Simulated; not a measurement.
Runs of the program on MoSeS. The cell holds a slab with vacuum, 6 atoms: a = 3.250 Å, b = 3.250 Å, c = 22.182 Å, α = 90.00°, β = 90.00°, γ = 120.00°.

| level | U | hubbard projectors | double counting | gap on the mesh (eV) | largest force (eV/Å) |
| --- | --- | --- | --- | --- | --- |
| PBEsol+U | Mo d U = 1 eV | ortho-atomic (the default) | fll (the default) | 0.66 | 0.18 |
| PBEsol | - | - | - | 0.70 | 0.17 |
| PBEsol+U | Mo d U = 3 eV | ortho-atomic (the default) | fll (the default) | 0.54 | 0.18 |
| PBEsol+U | Mo d U = 8 eV | ortho-atomic (the default) | fll (the default) | 0.05 | 0.28 |
| PBEsol+U | Mo d U = 2 eV | ortho-atomic (the default) | fll (the default) | (d) | 0.18 |
| PBEsol+U | Mo d U = 5 eV | ortho-atomic (the default) | fll (the default) | (b) | 0.20 |
| PBEsol+U | Mo d U = 6 eV | ortho-atomic (the default) | fll (the default) | (c) | 0.21 |
| PBEsol+U | Mo d U = 4 eV | ortho-atomic (the default) | fll (the default) | 0.45 | (a) |

Alike in all rows: task band structure; potentials or basis built-in PAW; no spin polarisation; cell as given; k mesh 9 × 9 × 2; cutoff (eV) 420; smearing fermi-dirac 0.05 eV.

Q: Estimate the missing entries.

A: (a) 0.19; (b) 0.33; (c) 0.19; (d) 0.61.

Caveats: the PAW data sets come from PBE, with cores solved anew for the run's functional, which leaves a small shift of forces and pressure.

A k mesh can miss the band edges, and the runs leave out spin-orbit coupling on Mo, Se.

Wall-clock times with 6 atoms in the input: PBEsol+U band structure (7 runs), 53 to 97 s each; PBEsol band structure, 94 s. They ran on 2 threads of Arm Neoverse V2. Launch command: `dft run input.yaml --threads 2 --pin off --max-ram 5632MiB --backend cpu --events-out ev --progress --plain --runs-dir out`. The times give a sense of scale, and aren't a controlled comparison. The hosts were shared, and the program was a development build.
